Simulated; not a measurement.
**Trial inputs on LiIn**

The reference input for the program (plane-wave DFT with PAW):

```yaml
crystal:
  lattice:
    - [0.0, 3.393, 3.393]
    - [3.393, 0.0, 3.393]
    - [3.393, 3.393, 0.0]
  atoms:
    - { symbol: Li, position: [0.0, 0.0, 0.0] }
    - { symbol: Li, position: [0.25, 0.25, 0.25] }
    - { symbol: In, position: [0.5, 0.5, 0.5] }
    - { symbol: In, position: [0.75, 0.75, 0.75] }
basis:
  ecutwfc: 420
kpoints:
  mp_grid: { grid: [4, 4, 4] }
hamiltonian:
  xc: pbe
scf:
  occupations: { method: gaussian, width: 0.1 }
output:
  forces: true
  stress: true
  eigenvalues: true
```

Command:

```bash
dft run input.yaml --threads 1 --pin off --max-ram 1331MiB --backend cpu --events-out ev --progress --plain --runs-dir out
```

The run converges in 6 SCF iterations on 8 irreducible k-points: pressure 1.17 GPa, no gap.

The inputs are trials, many of them unsound on purpose. Their numbers show the effect of the settings and aren't properties of the material. Each trial's input is given as a difference from the reference's; energies are extrapolated to zero smearing where there is one, and pressure is positive in compression. Charged cells sit in a uniform background, and their pressures hang on that convention.

**Question.** Trial 1:

```diff
 basis:
-  ecutwfc: 420
+  ecutwfc: "28 Ry"
 hamiltonian:
+  dispersion: none
 scf:
-  occupations: { method: gaussian, width: 0.1 }
+  occupations: { method: methfessel_paxton, width: 0.022 }
+  n_extra_bands: 30
```

What does the program give?

**Answer.** The run converges in 6 SCF iterations on 8 irreducible k-points: pressure 1.13 GPa, no gap. It warns that the cutoff lies under the recommended one, 420 eV for these potentials.

**Question.** Trial 2:

```diff
+total_charge: -2
 basis:
-  ecutwfc: 420
+  ecutwfc: 670
 kpoints:
-  mp_grid: { grid: [4, 4, 4] }
+  mp_grid: { kspacing: 0.78 }
 scf:
-  occupations: { method: gaussian, width: 0.1 }
+  occupations: { method: gaussian, width: 0.0029 }
+  lower_state_search: standard
+magnetization:
+  noncollinear: true
+  spin_orbit: true
```

What happens?

**Answer.** The run converges in 8 SCF iterations on 4 irreducible k-points: pressure -5.52 GPa (with the neutralising background of the charged cell), no gap.

**Question.** Trial 3:

```diff
+total_charge: -1
 scf:
-  occupations: { method: gaussian, width: 0.1 }
+  occupations: { method: methfessel_paxton }
+  mixing: { preconditioner: kerker_dos }
+  max_iter: 85
```

What does the program give?

**Answer.** The run converges in 9 SCF iterations on 8 irreducible k-points: pressure -3.13 GPa (with the neutralising background of the charged cell), no gap.

**Question.** Trial 4:

```diff
+total_charge: 2
```

What does the program give?

**Answer.** The run converges in 7 SCF iterations on 8 irreducible k-points: pressure 20.92 GPa (with the neutralising background of the charged cell), no gap.

Wall-clock times with 4 atoms in the input: PBE single point (4 runs), 3.5 to 5.5 s each; PBE single point with spin-orbit coupling, 13 s. They ran on one thread (processor not recorded). Each time covers all that its run computed. The program was a development build.
